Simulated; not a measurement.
# Hf3Al4C6: single points about a listed cell

How do energy, forces, pressure and gap of Hf3Al4C6 change under further strains and shifts, distortions that keep the symmetry? Each case is one self-consistent run.

Program: an electronic-structure code. Level of theory: DFT PBE, scalar-relativistic, plane waves, PAW. These are calculated values, not measurements.

1 further run of the same task is left out (set aside as unsound or not needed).

### 1 The system as given

Symmetry: R-3m, No. 166, trigonal system. Conventional cell: a = 3.329 Å, b = 3.329 Å, c = 48.910 Å, α = 90.00°, β = 90.00°, γ = 120.00°. Around Hf (site symmetry 3m) lie 6 C at 2.33 to 2.37 Å. Hf (site symmetry -3m) is surrounded by 6 C at 2.34 Å. Al (site symmetry 3m) has 4 C at 1.95 to 2.13 Å as nearest neighbours. Around Al (site symmetry 3m) lie 4 C at 1.95 to 2.19 Å. Around C (site symmetry 3m) lie 6 Hf at 2.33 to 2.34 Å. C (site symmetry 3m) has 5 Al at 1.95 to 2.19 Å as nearest neighbours. C (site symmetry 3m) is surrounded by 3 Al at 2.13 Å and 3 Hf at 2.37 Å.

As a file:

```cif
data_structure
_symmetry_space_group_name_H-M 'P 1'
_symmetry_Int_Tables_number 1
_cell_length_a 16.4161
_cell_length_b 16.4161
_cell_length_c 16.4161
_cell_angle_alpha 11.638
_cell_angle_beta 11.638
_cell_angle_gamma 11.638
_cell_volume 156.44
loop_
_atom_site_label
_atom_site_type_symbol
_atom_site_fract_x
_atom_site_fract_y
_atom_site_fract_z
_atom_site_occupancy
Hf1 Hf 0.61243 0.61243 0.61243 1
Hf2 Hf 0.38757 0.38757 0.38757 1
Hf3 Hf 0.00000 0.00000 0.00000 1
Al1 Al 0.23229 0.23229 0.23229 1
Al2 Al 0.85240 0.85240 0.85240 1
Al3 Al 0.76771 0.76771 0.76771 1
Al4 Al 0.14760 0.14760 0.14760 1
C1 C 0.30592 0.30592 0.30592 1
C2 C 0.19243 0.19243 0.19243 1
C3 C 0.08242 0.08242 0.08242 1
C4 C 0.69408 0.69408 0.69408 1
C5 C 0.91758 0.91758 0.91758 1
C6 C 0.80757 0.80757 0.80757 1
```

The structure comes from the Materials Project (structure only).

### 2 A change within the space group

Against the listed cell: strain xx, yy, zz, yz, xz, xy = +3.0, +3.0, +4.5, +0.0, +0.0, +0.0 %; atoms moved by 0.03 Å root mean square, at most 0.05 Å.

input.yaml reads:

```yaml
crystal:
  lattice:
    - [1.7137044067, 0.9894077005, 17.0311776765]
    - [-1.7137044067, 0.9894077005, 17.0311776765]
    - [0.0, -1.978815401, 17.0311776765]
  atoms:
    - { symbol: Hf, position: [0.6125639825, 0.6125639825, 0.6125639825] }
    - { symbol: Hf, position: [0.3874360175, 0.3874360175, 0.3874360175] }
    - { symbol: Hf, position: [0.0, 0.0, 0.0] }
    - { symbol: Al, position: [0.2324088165, 0.2324088165, 0.2324088165] }
    - { symbol: Al, position: [0.8535098663, 0.8535098663, 0.8535098663] }
    - { symbol: Al, position: [0.7675911835, 0.7675911835, 0.7675911835] }
    - { symbol: Al, position: [0.1464901337, 0.1464901337, 0.1464901337] }
    - { symbol: C, position: [0.3063864917, 0.3063864917, 0.3063864917] }
    - { symbol: C, position: [0.1919650789, 0.1919650789, 0.1919650789] }
    - { symbol: C, position: [0.0815481339, 0.0815481339, 0.0815481339] }
    - { symbol: C, position: [0.6936135083, 0.6936135083, 0.6936135083] }
    - { symbol: C, position: [0.9184518661, 0.9184518661, 0.9184518661] }
    - { symbol: C, position: [0.8080349211, 0.8080349211, 0.8080349211] }
basis:
  ecutwfc: 420
kpoints:
  mp_grid: { grid: [12, 12, 12] }
hamiltonian:
  xc: pbe
scf:
  occupations: { method: gaussian, width: 0.1 }
output:
  forces: true
  stress: true
  eigenvalues: true
  populations: true
  write_density: true
  write_potential: true
  elf: true
  volumetric_format: npy
```

On the command line:

```
dft run input.yaml --threads 2 --pin off --max-ram 3584MiB --backend cpu --events-out ev --progress --plain --runs-dir out
```

The program printed:

```text
Warning: RAYON_NUM_THREADS=2 ignored (pool sized by the plan → 2); use --threads N
basis.fft_grid_basis auto: the FFT boxes are laid along the combinations [[1, -1, 0], [0, 1, 0], [0, -1, 1]] of the cell's own vectors, 3.427, 17.146 and 3.427 Å long. The dense box has 24×120×24 points. Along the cell's own vectors, as sized, it would have 120×120×120, 25.00 times as many. Of the 12 symmetry operations that the crystal satisfies within crystal.symmetry.tolerance (time reversal apart; of a slab, those that keep its plane) the dense box along the cell's own vectors carries 12, and the one as laid loses 8 of those. basis.fft_grid_basis: typed keeps the cell's own vectors: state it where this run's energies or levels are differenced outside the engine with another run's, or held beside a run that keeps those vectors. Those combinations have planes normal to reciprocal vector 3, as the cell's own vectors have. Each planar average written beside output.write_density, output.write_potential has a row for each plane of the box: 24. The volumetric files lie along those combinations, not along the cell's own vectors: a cube or XSF file states them, and fields.json those of NumPy files.
Engine: dft, x86_64-unknown-linux-gnu
Pseudopotentials: kind: paw
Pseudopotential: Hf, paw, valence charge 26, recommended cutoff 420 eV (normal), Hf.paw
Pseudopotential: Al, paw, valence charge 3, recommended cutoff 420 eV (normal), Al.paw
Pseudopotential: C, paw, valence charge 4, recommended cutoff 420 eV (normal), C.paw
Functional definition: PBE
  parameter kappa = 0.804
  parameter beta = 0.06672455060314922
  exchange = pbe_x(kappa = kappa, mu = beta*pi^2/3)
  correlation = pbe_c(beta = beta)
Crystal: 13 atoms, lattice volume = 173.264 Å³
Basis set: ecut = 420 eV, 3363 PW (Γ), FFT grids on a1−a2, a2, −a2+a3, exchange–correlation on 48×240×48 points (8 copies of the dense FFT grid, shifted against one another)
Bands: 70, of which v1, the nominal top of the filled ones, is band 57 counted from 1 (56 counted from 0)
Symmetry: 12 space group operations
Space group: R-3m (ITA 166), of the structure as read, at distance tolerance 5.6e-5 Å
k-points: 189 of 1728
Non-local potential: Hf, projectors of the file, l = 0: 3, l = 1: 2, l = 2: 2, l = 3: 3
Non-local potential: Al, projectors of the file, l = 0: 2, l = 1: 2, l = 2: 1
Non-local potential: C, projectors of the file, l = 0: 2, l = 1: 2, l = 2: 1
PAW form: soft (Blöchl's): semilocal exchange-correlation on the pseudo side does not see the compensation charge
PAW one-centre angular grid: Hf, 590 points (default); XC on 64 Gauss nodes
PAW one-centre angular grid: Al, 110 points (default); XC on 64 Gauss nodes
PAW one-centre angular grid: C, 110 points (default); XC on 64 Gauss nodes
Initial density: superposition of atomic densities (neutral atoms: chi_scale 0, normalization atom), corrected by the library's trained network
Initial wavefunctions: pseudopotential atomic-orbital guess
Functional: x = pbe(κ = 0.804, μ = 0.2195149727645171), c = pbe(β = 0.06672455060314922)
SCF iter   1: F=—  HF=-50824.890781 eV  |F-HF|=—  |Δ(HF+E_count)|=         —  Δρ=3.52e-3  dr2=6.26e-1  ethr=1.77e-3  ⟨swp⟩=5.8  Hψ=48186  notcnv=0  defer=80
preconditioner: auto → Kerker (q_TF=auto, 2.544 Å⁻¹)  [metal: Δε(μ)=0.059 eV  Ē_g=11.551 eV  σ=0.100 eV  W_gap=0.32  n_scr=60 (ndim 8)  ℏωp=26.8 eV  f_vac=0.000  D(μ)=0.98/eV (n_scr^D=4)]
SCF iter   2: F=—  HF=-50824.876671 eV  |F-HF|=—  |Δ(HF+E_count)|=   1.41e-2  Δρ=2.30e-3  dr2=4.19e-1  ethr=5.49e-4  ⟨swp⟩=1.0  Hψ=15309  notcnv=0  defer=119
SCF iter   3: F=—  HF=-50824.857305 eV  |F-HF|=—  |Δ(HF+E_count)|=   1.94e-2  Δρ=1.20e-3  dr2=6.13e-2  ethr=3.68e-4  ⟨swp⟩=1.1  Hψ=11954  notcnv=0  defer=119
SCF iter   4: F=—  HF=-50824.853148 eV  |F-HF|=—  |Δ(HF+E_count)|=   4.16e-3  Δρ=1.10e-3  dr2=6.63e-3  ethr=5.37e-5  ⟨swp⟩=2.0  Hψ=14889  notcnv=0  defer=119
SCF iter   5: F=—  HF=-50824.851405 eV  |F-HF|=—  |Δ(HF+E_count)|=   1.74e-3  Δρ=4.99e-4  dr2=2.89e-3  ethr=5.82e-6  ⟨swp⟩=2.1  Hψ=19687  notcnv=0  defer=233
SCF iter   6: F=—  HF=-50824.851304 eV  |F-HF|=—  |Δ(HF+E_count)|=   1.01e-4  Δρ=2.37e-4  dr2=3.36e-4  ethr=2.53e-6  ⟨swp⟩=2.8  Hψ=21224  notcnv=0  defer=233
SCF iter   7: F=—  HF=-50824.851256 eV  |F-HF|=—  |Δ(HF+E_count)|=   4.79e-5  Δρ=1.15e-4  dr2=8.18e-5  ethr=2.95e-7  ⟨swp⟩=2.2  Hψ=20800  notcnv=0  defer=490
SCF iter   8: F=—  HF=-50824.851454 eV  |F-HF|=—  |Δ(HF+E_count)|=   1.98e-4  Δρ=6.60e-5  dr2=7.57e-5  ethr=7.17e-8  ⟨swp⟩=2.0  Hψ=22901  notcnv=0  defer=1247
SCF iter   9: F=—  HF=-50824.851448 eV  |F-HF|=—  |Δ(HF+E_count)|=   5.57e-6  Δρ=2.57e-5  dr2=6.20e-6  ethr=6.64e-8  ⟨swp⟩=1.7  Hψ=12280  notcnv=0  defer=1243
SCF iter  10: F=—  HF=-50824.851448 eV  |F-HF|=—  |Δ(HF+E_count)|=   3.57e-9  Δρ=1.56e-5  dr2=3.04e-6  ethr=5.44e-9  ⟨swp⟩=2.0  Hψ=22310  notcnv=0  defer=1228
SCF iter  11: F=—  HF=-50824.851448 eV  |F-HF|=—  |Δ(HF+E_count)|=   3.42e-7  Δρ=4.93e-6  dr2=1.16e-7  ethr=2.67e-9  ⟨swp⟩=2.0  Hψ=17496  notcnv=0  defer=1228
SCF iter  12: F=-50824.851448 eV  HF=-50824.851448 eV  |F-HF|=7.07e-9  |Δ(HF+E_count)|=   1.75e-8  Δρ=2.18e-6  dr2=1.75e-8  ethr=8.77e-11  ⟨swp⟩=13.6  Hψ=90386  notcnv=0
SCF 1 converged in 12 iterations: F = -50824.851448 eV  dr2 = 1.75e-8
SCF converged after 12 iterations
Free energy (F): -50824.851448 eV
Harris-Foulkes:  -50824.851448 eV  (|F-HF|=7.07e-9)
Internal energy: -50824.844489 eV  (E = F + TS)
E sigma→0 (E₀):  -50824.847969 eV
Entropy (-TS):   -0.006958 eV (-0.535 meV/atom)
Fermi energy:    12.350870 eV
--- Per-component energies (eV) ---
  E_band       = -233.560552
  E_kinetic    = 1866.104110
  E_local      = -49109.140374  (includes V_loc(G=0)·N_el)
  E_nonlocal   = -3536.635501
  E_hartree    = 23791.688359
  E_xc         = -1341.927342
  E_vxc        = -1264.950616  (∫ρ·V_xc dr)
  E_paw        = -23240.143398  (= ΣΔE_a)
  E_vpaw       = 4227.677548  (= ΣTr[D̂ρ^β])
  E_aug_tail   = 0.000025  (compensation charges beyond the density's cutoff)
  E_ewald      = 745.209631
  E_smearing   = -0.006958  (= −TS)
  E_closure    = -0.000000  (closes the sum)
  Σ components = -50824.851448   (vs F -50824.851448, Δ=0.00e0)
--- Forces (eV/Å), atoms counted from 1 ---
  atom   1  Hf     0.00000000     0.00000000     0.29724078
  atom   2  Hf     0.00000000     0.00000000    -0.29724078
  atom   3  Hf    -0.00000000     0.00000000     0.00000000
  atom   4  Al     0.00000000     0.00000000    -0.04726179
  atom   5  Al     0.00000000    -0.00000000    -0.54494178
  atom   6  Al     0.00000000    -0.00000000     0.04726179
  atom   7  Al     0.00000000     0.00000000     0.54494178
  atom   8  C      0.00000000    -0.00000000    -0.22013036
  atom   9  C      0.00000000     0.00000000     0.92833240
  atom  10  C      0.00000000     0.00000000     0.19931164
  atom  11  C      0.00000000     0.00000000     0.22013036
  atom  12  C      0.00000000     0.00000000    -0.19931164
  atom  13  C      0.00000000    -0.00000000    -0.92833240
  max |Σ_I F_I| component: 2.22e-16 eV/Å
--- Stress (GPa, compression-positive) ---
      -15.252779       0.000000       0.000000
        0.000000     -15.252779       0.000000
        0.000000       0.000000     -17.134810
  P = ⅓ Tr σ = -15.8801 GPa (-158.801 kbar)
--- Band table (eV; the first three rows and the last of 189) ---
  k-point 0: bands = ["-49.6151", "-49.6149", "-49.3303", "-18.4004", "-18.3350", "-18.1098", "-18.1098", "-18.1086", "-18.1086", "-17.9656", "-17.8396", "-17.8396", "-0.1634", "0.2460", "0.3802", "0.4065", "0.4069", "0.4274", "0.4313", "0.4313", "0.4317", "0.4317", "0.4408", "0.4408", "0.4413", "0.4413", "0.4584", "0.4663", "0.4663", "0.6706", "0.6913", "0.7120", "0.7120", "0.7252", "0.7252", "0.7405", "1.6280", "1.7614", "3.0076", "6.1399", "7.6127", "7.7391", "9.6840", "9.6840", "10.3087", "10.3087", "10.4197", "10.4564", "11.3723", "11.3723", "11.7713", "11.7713", "12.3443", "12.3443", "12.7005", "12.7005", "12.7384", "13.7984", "13.7984", "13.9075", "14.5703", "14.5703", "14.7960", "15.5582", "15.9176", "15.9176", "16.0627", "16.1422", "16.1422", "16.4892"]
  k-point 1: bands = ["-49.6141", "-49.6139", "-49.3293", "-18.3934", "-18.3322", "-18.1334", "-18.1314", "-18.1151", "-18.1136", "-17.9623", "-17.8604", "-17.8443", "-0.0694", "0.3076", "0.3854", "0.4087", "0.4090", "0.4204", "0.4238", "0.4326", "0.4329", "0.4383", "0.4386", "0.4405", "0.4410", "0.4639", "0.4639", "0.4728", "0.5734", "0.6762", "0.6926", "0.7132", "0.7137", "0.7246", "0.7248", "0.7382", "1.6890", "1.8428", "2.9977", "6.2597", "7.6500", "7.7744", "9.6649", "9.7372", "9.7905", "10.2792", "10.3235", "10.7287", "10.9381", "11.2762", "11.4730", "11.6576", "11.8364", "12.0863", "12.1872", "12.4247", "12.6313", "13.6363", "14.0974", "14.2588", "14.4823", "14.8045", "15.0518", "15.7036", "15.9087", "15.9543", "16.0403", "16.2021", "16.4556", "17.2616"]
  k-point 2: bands = ["-49.6115", "-49.6113", "-49.3267", "-18.3743", "-18.3252", "-18.1969", "-18.1902", "-18.1294", "-18.1272", "-17.9566", "-17.9160", "-17.8571", "0.1972", "0.3778", "0.3990", "0.4129", "0.4131", "0.4174", "0.4273", "0.4350", "0.4360", "0.4362", "0.4362", "0.4397", "0.4401", "0.4577", "0.4577", "0.6440", "0.6938", "0.6979", "0.7166", "0.7190", "0.7237", "0.7308", "0.7322", "0.9084", "1.8743", "2.0579", "2.9665", "6.5794", "7.7614", "7.8753", "9.1745", "9.4624", "9.6604", "9.8581", "10.2166", "10.3253", "10.3725", "10.7977", "11.0378", "11.1724", "11.3566", "11.4807", "11.7544", "12.0667", "12.2251", "13.1835", "14.1729", "14.4829", "14.7961", "15.3339", "15.4288", "15.7397", "16.1255", "16.1965", "16.5461", "16.6561", "16.7893", "17.4565"]
  k-point 188: bands = ["-49.6151", "-49.6149", "-49.3303", "-18.4004", "-18.3350", "-18.1098", "-18.1098", "-18.1086", "-18.1086", "-17.9656", "-17.8396", "-17.8396", "-0.1338", "0.1258", "0.3806", "0.3841", "0.4078", "0.4091", "0.4313", "0.4313", "0.4317", "0.4317", "0.4408", "0.4408", "0.4413", "0.4413", "0.4663", "0.4663", "0.6182", "0.6904", "0.7120", "0.7120", "0.7252", "0.7252", "0.7405", "0.7562", "1.2606", "2.1006", "2.9011", "6.4928", "6.7307", "8.8145", "9.1951", "9.6842", "9.6842", "10.3078", "10.3078", "11.3887", "11.3887", "11.5947", "11.7346", "11.7346", "12.1288", "12.3947", "12.3947", "12.6700", "12.6700", "13.7984", "13.7984", "14.1304", "14.5696", "14.5696", "14.7074", "15.5644", "15.9215", "15.9215", "16.1426", "16.1426", "16.2252", "16.7642"]
--- Löwdin populations: 13 sites ---
  site symbol       q [e]
     0     Hf     25.1096
     1     Hf     25.1096
     2     Hf     25.1623
     3     Al      2.2493
     4     Al      2.0923
     5     Al      2.2493
     6     Al      2.0923
     7      C      4.7890
     8      C      5.1113
     9      C      4.8923
    10      C      4.7890
    11      C      4.8923
    12      C      5.1113
  spilling = 0.003072 (of n_electrons = 114.000000)
```

It took 79 s on 2 threads of AMD EPYC 7R43 (Zen 3), shared host; peak memory 1.6 GiB.

By site:

| atom | Löwdin electrons |
| --- | --- |
| Hf1 | 25.11 |
| Hf2 | 25.11 |
| Hf3 | 25.16 |
| Al4 | 2.25 |
| Al5 | 2.09 |
| Al6 | 2.25 |
| Al7 | 2.09 |
| C8 | 4.79 |
| C9 | 5.11 |
| C10 | 4.89 |
| C11 | 4.79 |
| C12 | 4.89 |
| C13 | 5.11 |

The Löwdin counts miss 0.35 of the 114 electrons, which the atomic orbitals do not span, so they are no charges.

The maps below are laid out on this run's own conventional cell (a, b, c = 3.427, 3.427, 51.094 Å).

Density in a lattice plane of the grid's cell (edges 3.43 and 51.09 Å, at 0.000 of the third edge), which holds Hf and Al and C.

Values in e/Å³, 12 rows by 6 columns:
```
 1.65  1.17  0.32  0.17  0.32  1.17
 0.27  0.21  0.14  0.11  0.14  0.21
 0.16  0.22  0.32  0.41  0.32  0.22
 0.18  0.17  0.31  0.69  0.31  0.17
 0.11  0.16  0.32  0.48  0.32  0.16
 0.03  0.06  0.14  0.20  0.14  0.06
 0.11  0.16  0.32  0.48  0.32  0.16
 0.18  0.17  0.31  0.69  0.31  0.17
 0.16  0.22  0.32  0.41  0.32  0.22
 0.27  0.21  0.14  0.11  0.14  0.21
 1.65  1.17  0.32  0.17  0.32  1.17
35.44  8.70  0.31  0.16  0.31  8.70
```
Columns run along the first of these edges and rows up along the second, over one cell in 6 and 12 even steps from the bottom left corner. Atoms in the plane (fractional): Hf at (0.00, 0.61), Hf at (1.00, 0.39), Hf at (0.00, 0.00), Al at (0.00, 0.23), Al at (0.00, 0.85), Al at (0.00, 0.77), Al at (0.00, 0.15), C at (0.00, 0.31), C at (0.00, 0.19), C at (0.00, 0.08), C at (0.00, 0.69), C at (0.00, 0.92), C at (0.00, 0.81).

ELF in the same plane.

Values, 12 rows by 6 columns:
```
0.00 0.75 0.67 0.30 0.67 0.75
0.62 0.41 0.22 0.19 0.22 0.41
0.17 0.46 0.67 0.71 0.67 0.46
0.44 0.22 0.10 0.24 0.11 0.22
0.08 0.23 0.67 0.81 0.67 0.23
0.02 0.06 0.22 0.32 0.22 0.06
0.08 0.23 0.67 0.81 0.67 0.23
0.44 0.22 0.11 0.24 0.10 0.22
0.17 0.46 0.67 0.71 0.67 0.46
0.62 0.41 0.22 0.19 0.22 0.41
0.00 0.75 0.67 0.30 0.67 0.75
0.75 0.82 0.10 0.21 0.10 0.82
```
Columns run along the first of these edges and rows up along the second, over one cell in 6 and 12 even steps from the bottom left corner. Atoms in the plane (fractional): Hf at (0.00, 0.61), Hf at (1.00, 0.39), Hf at (0.00, 0.00), Al at (0.00, 0.23), Al at (0.00, 0.85), Al at (0.00, 0.77), Al at (0.00, 0.15), C at (0.00, 0.31), C at (0.00, 0.19), C at (0.00, 0.08), C at (0.00, 0.69), C at (0.00, 0.92), C at (0.00, 0.81).

Both are smooth fields of the valence electrons: close to the nuclei they are not physical.

The highest ELF values outside the cores: 0.90 on the Al–C line, 1.0 Å from Al; 0.84 on the C–Al line, 0.9 Å from C; 0.82 in the shell around C, 0.7 Å from C.

### 3 A change within the space group

Against the listed cell: strain xx, yy, zz, yz, xz, xy = -6.1, -6.1, +2.9, +0.0, +0.0, +0.0 %; atoms moved by 0.06 Å root mean square, at most 0.11 Å.

input.yaml reads:

```yaml
crystal:
  lattice:
    - [1.5624976419, 0.9021084341, 16.7727713527]
    - [-1.5624976419, 0.9021084341, 16.7727713527]
    - [0.0, -1.8042168683, 16.7727713526]
  atoms:
    - { symbol: Hf, position: [0.6147056053, 0.6147056053, 0.6147056053] }
    - { symbol: Hf, position: [0.3852943947, 0.3852943947, 0.3852943947] }
    - { symbol: Hf, position: [0.0, 0.0, 0.0] }
    - { symbol: Al, position: [0.231453608, 0.231453608, 0.231453608] }
    - { symbol: Al, position: [0.851307181, 0.851307181, 0.851307181] }
    - { symbol: Al, position: [0.768546392, 0.768546392, 0.768546392] }
    - { symbol: Al, position: [0.148692819, 0.148692819, 0.148692819] }
    - { symbol: C, position: [0.3069935726, 0.3069935726, 0.3069935726] }
    - { symbol: C, position: [0.1912926411, 0.1912926411, 0.1912926411] }
    - { symbol: C, position: [0.0819196089, 0.0819196089, 0.0819196089] }
    - { symbol: C, position: [0.6930064274, 0.6930064274, 0.6930064274] }
    - { symbol: C, position: [0.9180803911, 0.9180803911, 0.9180803911] }
    - { symbol: C, position: [0.8087073589, 0.8087073589, 0.8087073589] }
basis:
  ecutwfc: 420
kpoints:
  mp_grid: { grid: [12, 12, 12] }
hamiltonian:
  xc: pbe
scf:
  occupations: { method: gaussian, width: 0.1 }
output:
  forces: true
  stress: true
  eigenvalues: true
  populations: true
```

On the command line:

```
dft run input.yaml --threads 2 --pin off --max-ram 3584MiB --backend cpu --events-out ev --progress --plain --runs-dir out
```

The program printed, cut to the lines that bear on the results:

```text
Warning: RAYON_NUM_THREADS=2 ignored (pool sized by the plan → 2); use --threads N
[...]
[... 5 set-up lines as earlier in the session ...]
[...]
Crystal: 13 atoms, lattice volume = 141.852 Å³
Basis set: ecut = 420 eV, 2757 PW (Γ), FFT grids on a1−a3, a2−a3, a3, exchange–correlation on 48×48×240 points (8 copies of the dense FFT grid, shifted against one another)
Bands: 70, of which v1, the nominal top of the filled ones, is band 57 counted from 1 (56 counted from 0)
[... 1 set-up line as earlier in the session ...]
Space group: R-3m (ITA 166), of the structure as read, at distance tolerance 5.2e-5 Å
k-points: 189 of 1728
[...]
  atom   3  Hf     0.00000000     0.00000000    -0.00000000
  atom   4  Al     0.00000000    -0.00000000     0.58987240
  atom   5  Al    -0.00000000    -0.00000000     0.20299151
  atom   6  Al    -0.00000000     0.00000000    -0.58987240
  atom   7  Al     0.00000000     0.00000000    -0.20299151
  atom   8  C     -0.00000000     0.00000000    -0.20591312
[...]
--- Stress (GPa, compression-positive) ---
       38.658396       0.000000      -0.000000
        0.000000      38.658396       0.000000
       -0.000000       0.000000       1.962084
  P = ⅓ Tr σ = 26.4263 GPa (264.263 kbar)
--- Band table (eV; the first three rows and the last of 189) ---
[...]
--- Löwdin populations: 13 sites ---
  site symbol       q [e]
     0     Hf     25.2350
     1     Hf     25.2350
     2     Hf     25.3420
     3     Al      2.1366
     4     Al      2.0036
     5     Al      2.1366
     6     Al      2.0036
     7      C      4.6553
     8      C      5.2205
     9      C      4.9124
    10      C      4.6553
    11      C      4.9124
    12      C      5.2205
  spilling = 0.002903 (of n_electrons = 114.000000)
```

Wall time 50 s (2 threads of AMD EPYC 7R43 (Zen 3), shared host); peak memory 1.4 GiB.

Site by site:

```csv
atom,Löwdin electrons
Hf1,25.23
Hf2,25.23
Hf3,25.34
Al4,2.14
Al5,2.00
Al6,2.14
Al7,2.00
C8,4.66
C9,5.22
C10,4.91
C11,4.66
C12,4.91
C13,5.22
```

The Löwdin counts miss 0.33 of the 114 electrons, which the atomic orbitals do not span, so they are no charges.

(Continued in part 2 of 2.)
